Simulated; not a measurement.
The system is CuO (Tenorite).

```
Cu O
1.0
     2.34465   -1.71340    0.00000
     2.34465    1.71340    0.00000
    -0.86055    0.00000    5.05944
Cu O
2 2
Direct
  0.49680 0.00320 0.50000
  0.00320 0.49680 0.00000
  0.40560 0.57140 0.75370
  0.57140 0.40560 0.25370
```

```yaml
Program: an electronic-structure code
Task: single point
Functional: PBEsol
Potentials_or_basis: all-electron LAPW, scalar-relativistic
Cutoff: 461 eV (chosen from the basis error)
Basis_error_allowed: 0.001 eV/atom
k_mesh: 10 × 10 × 5
Occupations: fermi-dirac, width 0.05 eV
Spin: no spin polarisation
```

On this cell: pressure -2.7 GPa; largest force 0.757 eV/Å; band gap on the k mesh none (metal or under the smearing width).

The same run follows on a disturbed copy (atoms moved at random, drawn with an rms of 0.05 Å):

```xyz
4
Lattice="2.3447 -1.7134 0.0000 2.3447 1.7134 0.0000 -0.8606 0.0000 5.0594" Properties=species:S:1:pos:R:3 pbc="T T T"
Cu    0.7361   -0.8836    2.5056
Cu    1.2041    0.8387   -0.0138
O     1.6374    0.3040    3.8502
O     2.1001   -0.2780    1.3060
```

Question: What changes?

Answer: The energy (extrapolated to zero smearing) moves by +18.8 meV/atom; pressure -1.9 GPa; largest force 1.555 eV/Å; band gap on the k mesh none (metal or under the smearing width).

Forces in eV/Å, atoms in the order of the input:
```
Cu  -0.207  0.226  0.822
Cu  -1.065  0.488  0.771
O    0.864 -0.826 -0.994
O    0.408  0.112 -0.599
```

Stress tensor (GPa, compression positive):
```
-1.75  0.01 -2.08
 0.01 -0.34  0.66
-2.08  0.66 -3.61
```

Caveats: the run has no spin polarisation; semilocal functionals often make such compounds metallic where correlation or magnetic order opens a gap, which also shifts bond lengths.

Timing: of two timed runs behind this (PBEsol single point; inputs of 4 atoms), the shorter needed 1.7 min of wall time and the longer 4.2 min, on 2 threads of Arm Neoverse V2. Launch command: `dft run input.yaml --threads 2 --pin off --max-ram 8192MiB --backend cpu --events-out ev --progress --plain --runs-dir out`. The hosts were shared, so the times are rough. The program was a development build.
